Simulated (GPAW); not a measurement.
# Co3W (Pm-3m) in GPAW: a series of runs

The runs below take Co3W through relaxation of cell and atoms, with PBEsol, PBEsol+D3, PBEsol+D3(BJ), PBEsol+D3(BJ)+ATM, PBEsol+D4.

All numbers are computed with GPAW 26.7.0; they aren't measurements. Logs are shortened: lines on timing, memory, paths and dates and some standing lists are left out, and cuts for length are marked. The log counts tension as positive stress, the text compression.

## Step 1: Starting point

The structure is cubic, space group Pm-3m (No. 221). Conventional cell: a = 3.567 Å, b = 3.567 Å, c = 3.567 Å, α = 90.00°, β = 90.00°, γ = 90.00°. Around W (site symmetry m-3m) lie 12 Co at 2.52 Å. Co (site symmetry 4/mmm) is surrounded by 4 W at 2.52 Å and 8 Co at 2.52 Å.

The cell comes from a database or a generator and needn't be the stable form of this composition.

## Step 2: Relaxation of cell and atoms, PBEsol, collinear spin, ferromagnetic start

Input file run.py:

```python
from ase import Atoms
from ase.filters import FrechetCellFilter
from ase.io import write
from ase.optimize import BFGS
from gpaw import GPAW, PW, setup_paths

setup_paths.insert(0, '.')

atoms = Atoms(['W', 'Co', 'Co', 'Co'],
              cell=[[3.5668730067, 0.0, 0.0],
                    [0.0, 3.5668730067, 0.0],
                    [0.0, 0.0, 3.5668730067]],
              scaled_positions=[[0.0, 0.0, 0.0],
                                [0.0, 0.5, 0.5],
                                [0.5, 0.0, 0.5],
                                [0.5, 0.5, 0.0]],
              pbc=True)
atoms.set_initial_magnetic_moments([0.0, 2.0, 2.0, 2.0])

calc = GPAW(mode=PW(600),
            xc='PBEsol',
            kpts={'size': (6, 6, 6), 'gamma': True},
            occupations={'name': 'fermi-dirac', 'width': 0.05},
            nbands=40,
            convergence={'density': 1e-05, 'forces': 0.0001},
            maxiter=150,
            txt='gpaw.txt')
atoms.calc = calc
opt = BFGS(FrechetCellFilter(atoms), trajectory='relax.traj', logfile='-')
done = opt.run(fmax=0.02, steps=60)
calc.write('gs.gpw')
write('result.traj', atoms)
print('Converged:', done)
print('Cell:', atoms.cell.cellpar().round(4))
print('Volume:', round(atoms.get_volume(), 4))
print(atoms.get_scaled_positions().round(5))
```

Potentials or basis: PAW data sets generated in the run's folder for this functional, pw.

On the command line:

```
> gpaw-setup -f PBEsol Co W
> OMP_NUM_THREADS=1 python run.py
```

gpaw.txt:

```text
__  _  _
 | _ |_)|_||  |
 |__||  | ||/\| - 26.7.0

Input parameters:
  mode=PW(ecut=600.0),
  convergence={'density': 1e-05, 'forces': 0.0001},
  kpts=MonkhorstPack(size=(6, 6, 6), gamma=True),
  maxiter=150,
  nbands=40,
  occupations=Occupations(name='fermi-dirac', width=0.05),
  xc=XC(name='PBEsol')

Diagonalizing LCAO Hamiltonian
Converting LCAO to pw mode
   .--------.
  /|        |
 * |        |
 |Co        |
 | .-Co-----.
 |/    Co  /
 W--------*

Atoms  # Å, Bohr magnetons
|   | symbol |        x |        y |        z |    initial magnetic moments |
|---|--------|----------|----------|----------|-----------------------------|
| 0 |      W | 0.000000 | 0.000000 | 0.000000 | ( 0.0000,  0.0000,  0.0000) |
| 1 |     Co | 0.000000 | 1.783437 | 1.783437 | ( 0.0000,  0.0000,  2.0000) |
| 2 |     Co | 1.783437 | 0.000000 | 1.783437 | ( 0.0000,  0.0000,  2.0000) |
| 3 |     Co | 1.783437 | 1.783437 | 0.000000 | ( 0.0000,  0.0000,  2.0000) |

Unit cell  # Å
| periodic |        x |        y |        z |  lengths |    angles |
|----------|----------|----------|----------|----------|-----------|
|      yes | 3.566873 | 0.000000 | 0.000000 | 3.566873 | 90.000000 |
|      yes | 0.000000 | 3.566873 | 0.000000 | 3.566873 | 90.000000 |
|      yes | 0.000000 | 0.000000 | 3.566873 | 3.566873 | 90.000000 |

Number of symmetries: 48
Symmetry operations  # r_c * U_cc + t_c -> r_c
|    | kind |            matrix            |
|----|------|------------------------------|
|  0 |  E   |  1, 0, 0,  0, 1, 0,  0, 0, 1 |
|  1 |  σ   |  1, 0, 0,  0, 1, 0,  0, 0,-1 |
|  2 |  σ   |  1, 0, 0,  0, 0, 1,  0, 1, 0 |
|  3 |  C4  |  1, 0, 0,  0, 0, 1,  0,-1, 0 |
|  4 |  C4  |  1, 0, 0,  0, 0,-1,  0, 1, 0 |
|  5 |  σ   |  1, 0, 0,  0, 0,-1,  0,-1, 0 |
|  6 |  σ   |  1, 0, 0,  0,-1, 0,  0, 0, 1 |
|  7 |  C2  |  1, 0, 0,  0,-1, 0,  0, 0,-1 |
|  8 |  σ   |  0, 1, 0,  1, 0, 0,  0, 0, 1 |
|  9 |  C2  |  0, 1, 0,  1, 0, 0,  0, 0,-1 |
| 10 |  C3  |  0, 1, 0,  0, 0, 1,  1, 0, 0 |
| 11 |  S6  |  0, 1, 0,  0, 0, 1, -1, 0, 0 |
| 12 |  S6  |  0, 1, 0,  0, 0,-1,  1, 0, 0 |
| 13 |  C3  |  0, 1, 0,  0, 0,-1, -1, 0, 0 |
| 14 |  C4  |  0, 1, 0, -1, 0, 0,  0, 0, 1 |
| 15 |  S4  |  0, 1, 0, -1, 0, 0,  0, 0,-1 |
| 16 |  C3  |  0, 0, 1,  1, 0, 0,  0, 1, 0 |
| 17 |  S6  |  0, 0, 1,  1, 0, 0,  0,-1, 0 |
| 18 |  σ   |  0, 0, 1,  0, 1, 0,  1, 0, 0 |
| 19 |  C4  |  0, 0, 1,  0, 1, 0, -1, 0, 0 |
| 20 |  C2  |  0, 0, 1,  0,-1, 0,  1, 0, 0 |
| 21 |  S4  |  0, 0, 1,  0,-1, 0, -1, 0, 0 |
[... 236 lines left out ...]
Stress tensor  # eV/Ang^3
|        x |        y |        z |
|----------|----------|----------|
| 0.024134 | 0.000000 | 0.000000 |
| 0.000000 | 0.024134 | 0.000000 |
| 0.000000 | 0.000000 | 0.024134 |

Forces  # eV/Ang
|        x |        y |        z |
|----------|----------|----------|
| -0.00000 | -0.00000 | -0.00000 |  # W    0
| -0.00000 |  0.00000 |  0.00000 |  # Co   1
|  0.00000 | -0.00000 |  0.00000 |  # Co   2
| -0.00000 |  0.00000 | -0.00000 |  # Co   3

Interpolating wave functions to new cell

        Co
            Co
             Co
       W

Atoms  # Å, Bohr magnetons
|   | symbol |         x |         y |         z |    initial magnetic moments |
|---|--------|-----------|-----------|-----------|-----------------------------|
| 0 |      W | -0.000000 | -0.000000 | -0.000000 | ( 0.0000,  0.0000, -0.0610) |
| 1 |     Co | -0.000000 |  1.781693 |  1.781693 | ( 0.0000,  0.0000,  0.1931) |
| 2 |     Co |  1.781693 | -0.000000 |  1.781693 | ( 0.0000,  0.0000,  0.1931) |
| 3 |     Co |  1.781693 |  1.781693 | -0.000000 | ( 0.0000,  0.0000,  0.1931) |

Unit cell  # Å
| periodic |         x |         y |        z |  lengths |    angles |
|----------|-----------|-----------|----------|----------|-----------|
|      yes |  3.563387 | -0.000000 | 0.000000 | 3.563387 | 90.000000 |
|      yes | -0.000000 |  3.563387 | 0.000000 | 3.563387 | 90.000000 |
|      yes |  0.000000 |  0.000000 | 3.563387 | 3.563387 | 90.000000 |

Number of symmetries: 48
Symmetry operations  # r_c * U_cc + t_c -> r_c
|    | kind |            matrix            |
|----|------|------------------------------|
|  0 |  E   |  1, 0, 0,  0, 1, 0,  0, 0, 1 |
|  1 |  σ   |  1, 0, 0,  0, 1, 0,  0, 0,-1 |
|  2 |  σ   |  1, 0, 0,  0, 0, 1,  0, 1, 0 |
|  3 |  C4  |  1, 0, 0,  0, 0, 1,  0,-1, 0 |
|  4 |  C4  |  1, 0, 0,  0, 0,-1,  0, 1, 0 |
|  5 |  σ   |  1, 0, 0,  0, 0,-1,  0,-1, 0 |
|  6 |  σ   |  1, 0, 0,  0,-1, 0,  0, 0, 1 |
|  7 |  C2  |  1, 0, 0,  0,-1, 0,  0, 0,-1 |
|  8 |  σ   |  0, 1, 0,  1, 0, 0,  0, 0, 1 |
|  9 |  C2  |  0, 1, 0,  1, 0, 0,  0, 0,-1 |
| 10 |  C3  |  0, 1, 0,  0, 0, 1,  1, 0, 0 |
| 11 |  S6  |  0, 1, 0,  0, 0, 1, -1, 0, 0 |
| 12 |  S6  |  0, 1, 0,  0, 0,-1,  1, 0, 0 |
| 13 |  C3  |  0, 1, 0,  0, 0,-1, -1, 0, 0 |
| 14 |  C4  |  0, 1, 0, -1, 0, 0,  0, 0, 1 |
| 15 |  S4  |  0, 1, 0, -1, 0, 0,  0, 0,-1 |
| 16 |  C3  |  0, 0, 1,  1, 0, 0,  0, 1, 0 |
| 17 |  S6  |  0, 0, 1,  1, 0, 0,  0,-1, 0 |
| 18 |  σ   |  0, 0, 1,  0, 1, 0,  1, 0, 0 |
| 19 |  C4  |  0, 0, 1,  0, 1, 0, -1, 0, 0 |
| 20 |  C2  |  0, 0, 1,  0,-1, 0,  1, 0, 0 |
| 21 |  S4  |  0, 0, 1,  0,-1, 0, -1, 0, 0 |
[... 229 lines left out ...]
No gap
No difference between direct/indirect transitions

Stress tensor  # eV/Ang^3
|        x |        y |        z |
|----------|----------|----------|
| 0.018842 | 0.000000 | 0.000000 |
| 0.000000 | 0.018842 | 0.000000 |
| 0.000000 | 0.000000 | 0.018842 |

Forces  # eV/Ang
|       x |       y |       z |
|---------|---------|---------|
| 0.00000 | 0.00000 | 0.00000 |  # W    0
| 0.00000 | 0.00000 | 0.00000 |  # Co   1
| 0.00000 | 0.00000 | 0.00000 |  # Co   2
| 0.00000 | 0.00000 | 0.00000 |  # Co   3

Interpolating wave functions to new cell

        Co
            Co
             Co
       W

Atoms  # Å, Bohr magnetons
|   | symbol |         x |         y |        z |    initial magnetic moments |
|---|--------|-----------|-----------|----------|-----------------------------|
| 0 |      W | -0.000000 | -0.000000 | 0.000000 | ( 0.0000,  0.0000, -0.0592) |
| 1 |     Co |  0.000000 |  1.775582 | 1.775582 | ( 0.0000,  0.0000,  0.1888) |
| 2 |     Co |  1.775582 |  0.000000 | 1.775582 | ( 0.0000,  0.0000,  0.1888) |
| 3 |     Co |  1.775582 |  1.775582 | 0.000000 | ( 0.0000,  0.0000,  0.1888) |

Unit cell  # Å
| periodic |        x |        y |         z |  lengths |    angles |
|----------|----------|----------|-----------|----------|-----------|
|      yes | 3.551165 | 0.000000 | -0.000000 | 3.551165 | 90.000000 |
|      yes | 0.000000 | 3.551165 |  0.000000 | 3.551165 | 90.000000 |
|      yes | 0.000000 | 0.000000 |  3.551165 | 3.551165 | 90.000000 |

Number of symmetries: 48
Symmetry operations  # r_c * U_cc + t_c -> r_c
|    | kind |            matrix            |
|----|------|------------------------------|
|  0 |  E   |  1, 0, 0,  0, 1, 0,  0, 0, 1 |
|  1 |  σ   |  1, 0, 0,  0, 1, 0,  0, 0,-1 |
|  2 |  σ   |  1, 0, 0,  0, 0, 1,  0, 1, 0 |
|  3 |  C4  |  1, 0, 0,  0, 0, 1,  0,-1, 0 |
|  4 |  C4  |  1, 0, 0,  0, 0,-1,  0, 1, 0 |
|  5 |  σ   |  1, 0, 0,  0, 0,-1,  0,-1, 0 |
|  6 |  σ   |  1, 0, 0,  0,-1, 0,  0, 0, 1 |
|  7 |  C2  |  1, 0, 0,  0,-1, 0,  0, 0,-1 |
|  8 |  σ   |  0, 1, 0,  1, 0, 0,  0, 0, 1 |
|  9 |  C2  |  0, 1, 0,  1, 0, 0,  0, 0,-1 |
| 10 |  C3  |  0, 1, 0,  0, 0, 1,  1, 0, 0 |
| 11 |  S6  |  0, 1, 0,  0, 0, 1, -1, 0, 0 |
| 12 |  S6  |  0, 1, 0,  0, 0,-1,  1, 0, 0 |
| 13 |  C3  |  0, 1, 0,  0, 0,-1, -1, 0, 0 |
| 14 |  C4  |  0, 1, 0, -1, 0, 0,  0, 0, 1 |
| 15 |  S4  |  0, 1, 0, -1, 0, 0,  0, 0,-1 |
| 16 |  C3  |  0, 0, 1,  1, 0, 0,  0, 1, 0 |
| 17 |  S6  |  0, 0, 1,  1, 0, 0,  0,-1, 0 |
| 18 |  σ   |  0, 0, 1,  0, 1, 0,  1, 0, 0 |
| 19 |  C4  |  0, 0, 1,  0, 1, 0, -1, 0, 0 |
| 20 |  C2  |  0, 0, 1,  0,-1, 0,  1, 0, 0 |
| 21 |  S4  |  0, 0, 1,  0,-1, 0, -1, 0, 0 |
[... 211 lines left out ...]
|        ... |               |           |               |           |
|          9 |         8.265 |     1.000 |         8.351 |     1.000 |
|         10 |         8.462 |     1.000 |         8.527 |     1.000 |
|         11 |        10.970 |     1.000 |        11.141 |     1.000 |
|         12 |        10.970 |     1.000 |        11.141 |     1.000 |
|         13 |        10.970 |     1.000 |        11.141 |     1.000 |
|         14 |        12.451 |     1.000 |        12.584 |     1.000 |
|         15 |        12.451 |     1.000 |        12.584 |     1.000 |
|         16 |        12.936 |     0.845 |        13.128 |     0.106 |
|         17 |        13.258 |     0.009 |        13.521 |     0.000 |
|         18 |        13.258 |     0.009 |        13.521 |     0.000 |
|         19 |        13.258 |     0.009 |        13.521 |     0.000 |
|         20 |        14.935 |     0.000 |        15.025 |     0.000 |
|         21 |        14.935 |     0.000 |        15.025 |     0.000 |
|         22 |        15.707 |     0.000 |        15.703 |     0.000 |
|         23 |        15.707 |     0.000 |        15.703 |     0.000 |
|        ... |               |           |               |           |
|         39 |        36.646 |     0.000 |        35.347 |     0.000 |

No gap
No difference between direct/indirect transitions

Stress tensor  # eV/Ang^3
|         x |         y |         z |
|-----------|-----------|-----------|
| -0.000648 |  0.000000 |  0.000000 |
|  0.000000 | -0.000648 |  0.000000 |
|  0.000000 |  0.000000 | -0.000648 |

Forces  # eV/Ang
|        x |        y |        z |
|----------|----------|----------|
|  0.00000 |  0.00000 |  0.00000 |  # W    0
| -0.00000 |  0.00000 | -0.00000 |  # Co   1
| -0.00000 | -0.00000 | -0.00000 |  # Co   2
|  0.00000 | -0.00000 |  0.00000 |  # Co   3

# Writing to gs.gpw (mode='')
```

Wall time 3 min (1 thread of Arm Neoverse V2, shared host); peak memory 0.29 GiB.

Results:

| Item | Value |
| --- | --- |
| Free energy | -39.7104 eV |
| Relaxed volume | 11.20 Å³/atom |
| Relaxed cell | a = 3.551 Å, b = 3.551 Å, c = 3.551 Å, α = 90.00°, β = 90.00°, γ = 90.00° |
| Space group after relaxing (to 0.05 Å) | Pm-3m (No. 221) |
| Energy gained by relaxing | 0.5 meV/atom |
| Ionic steps | 3 |
| Pressure after relaxing | 0.1 GPa |
| Band gap on the k mesh | none (metal or under the smearing width) |
| Net moment | 0.43 μB per cell |
| Site moments | W -0.05; Co +0.17 μB |

The path:
```csv
step,energy change (eV),largest force (eV/Å),pressure (GPa),volume (Å³)
1,0.0000,0.0000,-3.87,45.38
2,-0.0014,0.0000,-3.02,45.25
3,-0.0022,0.0000,0.10,44.78
```

Final structure:
```yaml
crystal:
  lattice:
    - [3.55116, 0.00000, 0.00000]
    - [0.00000, 3.55116, 0.00000]
    - [0.00000, 0.00000, 3.55116]
  atoms:
    - { symbol: W, position: [0.00000, 0.00000, 0.00000] }
    - { symbol: Co, position: [0.00000, 0.50000, 0.50000] }
    - { symbol: Co, position: [0.50000, 0.00000, 0.50000] }
    - { symbol: Co, position: [0.50000, 0.50000, 0.00000] }
```

Caveat: each step starts from the last one's moments, so a moment once lost doesn't come back; the real-space grid changes only in steps as the cell moves.

## Step 3: Relaxation of cell and atoms, PBEsol+D3, collinear spin, ferromagnetic start

Edit run.py of step 2 so:

```diff
@@ -1,2 +1,3 @@
 from ase import Atoms
+from ase.calculators.mixing import SumCalculator
 from ase.filters import FrechetCellFilter
@@ -4,2 +5,3 @@
 from ase.optimize import BFGS
+from dftd3.ase import DFTD3
 from gpaw import GPAW, PW, setup_paths
@@ -27,3 +29,3 @@
             txt='gpaw.txt')
-atoms.calc = calc
+atoms.calc = SumCalculator([calc, DFTD3(method='pbesol', damping='d3zero')])
 opt = BFGS(FrechetCellFilter(atoms), trajectory='relax.traj', logfile='-')
```

Potentials or basis: PAW data sets generated in the run's folder for this functional, pw.

On the command line:

```
> gpaw-setup -f PBEsol Co W
> OMP_NUM_THREADS=1 python run.py
```

gpaw.txt:

```text
__  _  _
 | _ |_)|_||  |
 |__||  | ||/\| - 26.7.0

Input parameters:
  mode=PW(ecut=600.0),
  convergence={'density': 1e-05, 'forces': 0.0001},
  kpts=MonkhorstPack(size=(6, 6, 6), gamma=True),
  maxiter=150,
  nbands=40,
  occupations=Occupations(name='fermi-dirac', width=0.05),
  xc=XC(name='PBEsol')

Diagonalizing LCAO Hamiltonian
Converting LCAO to pw mode
   .--------.
  /|        |
 * |        |
 |Co        |
 | .-Co-----.
 |/    Co  /
 W--------*

Atoms  # Å, Bohr magnetons
|   | symbol |        x |        y |        z |    initial magnetic moments |
|---|--------|----------|----------|----------|-----------------------------|
| 0 |      W | 0.000000 | 0.000000 | 0.000000 | ( 0.0000,  0.0000,  0.0000) |
| 1 |     Co | 0.000000 | 1.783437 | 1.783437 | ( 0.0000,  0.0000,  2.0000) |
| 2 |     Co | 1.783437 | 0.000000 | 1.783437 | ( 0.0000,  0.0000,  2.0000) |
| 3 |     Co | 1.783437 | 1.783437 | 0.000000 | ( 0.0000,  0.0000,  2.0000) |

Unit cell  # Å
| periodic |        x |        y |        z |  lengths |    angles |
|----------|----------|----------|----------|----------|-----------|
|      yes | 3.566873 | 0.000000 | 0.000000 | 3.566873 | 90.000000 |
|      yes | 0.000000 | 3.566873 | 0.000000 | 3.566873 | 90.000000 |
|      yes | 0.000000 | 0.000000 | 3.566873 | 3.566873 | 90.000000 |

Number of symmetries: 48
Symmetry operations  # r_c * U_cc + t_c -> r_c
|    | kind |            matrix            |
|----|------|------------------------------|
|  0 |  E   |  1, 0, 0,  0, 1, 0,  0, 0, 1 |
|  1 |  σ   |  1, 0, 0,  0, 1, 0,  0, 0,-1 |
|  2 |  σ   |  1, 0, 0,  0, 0, 1,  0, 1, 0 |
|  3 |  C4  |  1, 0, 0,  0, 0, 1,  0,-1, 0 |
|  4 |  C4  |  1, 0, 0,  0, 0,-1,  0, 1, 0 |
|  5 |  σ   |  1, 0, 0,  0, 0,-1,  0,-1, 0 |
|  6 |  σ   |  1, 0, 0,  0,-1, 0,  0, 0, 1 |
|  7 |  C2  |  1, 0, 0,  0,-1, 0,  0, 0,-1 |
|  8 |  σ   |  0, 1, 0,  1, 0, 0,  0, 0, 1 |
[... 266 lines left out ...]
        Co
            Co
             Co
       W

Atoms  # Å, Bohr magnetons
|   | symbol |         x |         y |         z |    initial magnetic moments |
|---|--------|-----------|-----------|-----------|-----------------------------|
| 0 |      W | -0.000000 | -0.000000 | -0.000000 | ( 0.0000,  0.0000, -0.0610) |
[... 303 lines left out ...]
|      yes |  3.525817 | 0.000000 | -0.000000 | 3.525817 | 90.000000 |
|      yes | -0.000000 | 3.525817 |  0.000000 | 3.525817 | 90.000000 |
|      yes | -0.000000 | 0.000000 |  3.525817 | 3.525817 | 90.000000 |

Number of symmetries: 48
Symmetry operations  # r_c * U_cc + t_c -> r_c
|    | kind |            matrix            |
|----|------|------------------------------|
|  0 |  E   |  1, 0, 0,  0, 1, 0,  0, 0, 1 |
|  1 |  σ   |  1, 0, 0,  0, 1, 0,  0, 0,-1 |
|  2 |  σ   |  1, 0, 0,  0, 0, 1,  0, 1, 0 |
|  3 |  C4  |  1, 0, 0,  0, 0, 1,  0,-1, 0 |
|  4 |  C4  |  1, 0, 0,  0, 0,-1,  0, 1, 0 |
|  5 |  σ   |  1, 0, 0,  0, 0,-1,  0,-1, 0 |
|  6 |  σ   |  1, 0, 0,  0,-1, 0,  0, 0, 1 |
|  7 |  C2  |  1, 0, 0,  0,-1, 0,  0, 0,-1 |
|  8 |  σ   |  0, 1, 0,  1, 0, 0,  0, 0, 1 |
[... 244 lines left out ...]
No gap
No difference between direct/indirect transitions

Stress tensor  # eV/Ang^3
|         x |         y |         z |
|-----------|-----------|-----------|
| -0.044516 |  0.000000 | -0.000000 |
|  0.000000 | -0.044516 |  0.000000 |
| -0.000000 |  0.000000 | -0.044516 |

Forces  # eV/Ang
|        x |        y |        z |
|----------|----------|----------|
| -0.00000 | -0.00000 | -0.00000 |  # W    0
|  0.00000 | -0.00000 | -0.00000 |  # Co   1
|  0.00000 |  0.00000 |  0.00000 |  # Co   2
|  0.00000 |  0.00000 |  0.00000 |  # Co   3

Interpolating wave functions to new cell

        Co
            Co
             Co
       W

Atoms  # Å, Bohr magnetons
|   | symbol |         x |         y |        z |    initial magnetic moments |
|---|--------|-----------|-----------|----------|-----------------------------|
| 0 |      W | -0.000000 |  0.000000 | 0.000000 | ( 0.0000,  0.0000, -0.0425) |
| 1 |     Co | -0.000000 |  1.763686 | 1.763686 | ( 0.0000,  0.0000,  0.1452) |
| 2 |     Co |  1.763686 | -0.000000 | 1.763686 | ( 0.0000,  0.0000,  0.1452) |
| 3 |     Co |  1.763686 |  1.763686 | 0.000000 | ( 0.0000,  0.0000,  0.1452) |

Unit cell  # Å
| periodic |         x |         y |         z |  lengths |    angles |
|----------|-----------|-----------|-----------|----------|-----------|
|      yes |  3.527371 |  0.000000 | -0.000000 | 3.527371 | 90.000000 |
|      yes | -0.000000 |  3.527371 |  0.000000 | 3.527371 | 90.000000 |
|      yes | -0.000000 | -0.000000 |  3.527371 | 3.527371 | 90.000000 |

Number of symmetries: 48
Symmetry operations  # r_c * U_cc + t_c -> r_c
|    | kind |            matrix            |
|----|------|------------------------------|
|  0 |  E   |  1, 0, 0,  0, 1, 0,  0, 0, 1 |
|  1 |  σ   |  1, 0, 0,  0, 1, 0,  0, 0,-1 |
|  2 |  σ   |  1, 0, 0,  0, 0, 1,  0, 1, 0 |
|  3 |  C4  |  1, 0, 0,  0, 0, 1,  0,-1, 0 |
|  4 |  C4  |  1, 0, 0,  0, 0,-1,  0, 1, 0 |
|  5 |  σ   |  1, 0, 0,  0, 0,-1,  0,-1, 0 |
|  6 |  σ   |  1, 0, 0,  0,-1, 0,  0, 0, 1 |
|  7 |  C2  |  1, 0, 0,  0,-1, 0,  0, 0,-1 |
|  8 |  σ   |  0, 1, 0,  1, 0, 0,  0, 0, 1 |
[... 241 lines left out ...]
No gap
No difference between direct/indirect transitions

Stress tensor  # eV/Ang^3
|         x |         y |         z |
|-----------|-----------|-----------|
| -0.041662 | -0.000000 | -0.000000 |
| -0.000000 | -0.041662 | -0.000000 |
| -0.000000 | -0.000000 | -0.041662 |

Forces  # eV/Ang
|        x |       y |        z |
|----------|---------|----------|
|  0.00000 | 0.00000 | -0.00000 |  # W    0
| -0.00000 | 0.00000 |  0.00000 |  # Co   1
| -0.00000 | 0.00000 | -0.00000 |  # Co   2
|  0.00000 | 0.00000 |  0.00000 |  # Co   3

# Writing to gs.gpw (mode='')
```

stdout:

```text
Step          Energy          fmax
BFGS:    0      -41.131955        0.725918
BFGS:    1      -41.149305        0.563357
BFGS:    2      -41.169633        0.029066
BFGS:    3      -41.170010        0.001405
Converged: True
Cell: [ 3.5274  3.5274  3.5274 90.     90.     90.    ]
Volume: 43.8888
[[0.  0.  0. ]
 [0.  0.5 0.5]
 [0.5 0.  0.5]
 [0.5 0.5 0. ]]
```

Wall time 3.4 min (1 thread of Arm Neoverse V2, shared host); peak memory 0.34 GiB.

What came out:

```
Free energy                            : -41.1854 eV
Relaxed volume                         : 10.97 Å³/atom
Relaxed cell                           : a = 3.527 Å, b = 3.527 Å, c = 3.527 Å, α = 90.00°, β = 90.00°, γ = 90.00°
Space group after relaxing (to 0.05 Å) : Pm-3m (No. 221)
Energy gained by relaxing              : 9.5 meV/atom
Ionic steps                            : 4
Pressure after relaxing                : 0.0 GPa
Band gap on the k mesh                 : none (metal or under the smearing width)
Net moment                             : 0.37 μB per cell
Site moments                           : W -0.04; Co +0.15 μB
Dispersion energy per atom             : -0.375 eV
```

The path:
| step | energy change (eV) | largest force (eV/Å) | pressure (GPa) | volume (Å³) |
| --- | --- | --- | --- | --- |
| 1 | 0.0000 | 0.0000 | -10.25 | 45.38 |
| 2 | -0.0174 | 0.0000 | -8.02 | 45.03 |
| 3 | -0.0377 | 0.0000 | 0.42 | 43.83 |
| 4 | -0.0381 | 0.0000 | -0.02 | 43.89 |

Final structure:
```
W Co
1.0
     3.52737    0.00000    0.00000
     0.00000    3.52737    0.00000
     0.00000    0.00000    3.52737
W Co
1 3
Cartesian
  0.0000 0.0000 0.0000
  0.0000 1.7637 1.7637
  1.7637 0.0000 1.7637
  1.7637 1.7637 0.0000
```

Caveat: each step starts from the last one's moments, so a moment once lost doesn't come back; the real-space grid changes only in steps as the cell moves; pairwise dispersion overbinds metals, which lowers pressure and volume. Spin-orbit coupling is left out, which matters for the levels of W.

[end of part 1 of 2]
